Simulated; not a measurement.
RbMgF3 (Pm-3m) from a database of computed structures, relaxed with r2SCAN in a PAW code. The symmetry is Pm-3m (No. 221, cubic); conventional cell a = 4.059 Å, 13.38 Å³ an atom. Around Rb lie 12 F at 2.87 Å; around Mg lie 6 F at 2.03 Å; around F lie 2 Mg at 2.03 Å and 4 Rb at 2.87 Å.

The axes x, y and z are those of this cell:
```
CELL_PARAMETERS angstrom
4.05938 0.00000 0.00000
0.00000 4.05938 0.00000
0.00000 0.00000 4.05938
ATOMIC_POSITIONS crystal
Rb 0.00000 0.00000 0.00000
Mg 0.50000 0.50000 0.50000
F 0.00000 0.50000 0.50000
F 0.50000 0.00000 0.50000
F 0.50000 0.50000 0.00000
```

Unstrained: PBE gives an indirect gap of 7.347 eV, from R to Γ; the least direct gap is 7.517 eV at Γ. With r2SCAN the valence top lies at R and the conduction bottom at Γ, 8.318 eV higher; the smallest vertical gap, at Γ, is 8.481 eV. The HSE06 gap is indirect, 9.608 eV (R to Γ), below the direct gap of 9.737 eV at Γ. Meshes: PBE 6×6×6, r2SCAN 6×6×6, HSE06 4×4×4. Strains are changes of length per length, and xy shears are angles. After each strain the atoms were relaxed again with r2SCAN in this cell and within any symmetry left, so distortions that break it or need a larger cell weren't tested; points keep the names that they have in the unstrained zone. No spin polarisation and no zero-point or thermal motion.

Problem. Estimate what xy shear, engineering strain (angle) +4.23 % does to the gap.

Solution. PBE: the gap goes from 7.347 to 7.319 eV (-0.028 eV). r2SCAN: the gap goes from 8.318 to 8.288 eV (-0.030 eV). HSE06: the gap goes from 9.608 to 9.579 eV (-0.029 eV). The r2SCAN energy rises by 4.1 meV an atom.

Problem. Apply uniaxial +4.6 % along y, other directions held. How far does the gap move, against the unstrained cell?

Solution. PBE: the gap goes from 7.347 to 6.974 eV (-0.373 eV). r2SCAN: the gap goes from 8.318 to 7.929 eV (-0.389 eV). HSE06: the gap goes from 9.608 to 9.211 eV (-0.397 eV). The r2SCAN energy rises by 10.1 meV an atom.

Problem. Estimate what biaxial -0.81 % in x and y, z held does to the gap.

Solution. PBE: the gap goes from 7.347 to 7.479 eV (+0.132 eV). r2SCAN: the gap goes from 8.318 to 8.456 eV (+0.138 eV). HSE06: the gap goes from 9.608 to 9.749 eV (+0.141 eV). The r2SCAN energy rises by 1.1 meV an atom.

Spin-orbit coupling is left out.

The meshes of the hybrids are coarse, so their gaps aren't converged to the digits shown.

Wall time of the runs with 5 atoms in the input: PBE single point (4 runs), 0.79 to 1.8 s each; r2SCAN single point (4 runs), 1.7 to 3.3 s each; HSE06 single point (4 runs), 14 to 22 s each. They ran on 4 threads of Arm Neoverse V2. Launch command: `dft run input.yaml --threads 4 --pin off --max-ram 4608MiB --backend cpu --events-out ev --progress --plain --runs-dir out`. The times give a sense of scale, and aren't a controlled comparison. The hosts were shared, so the times are rough. The program was a development build.
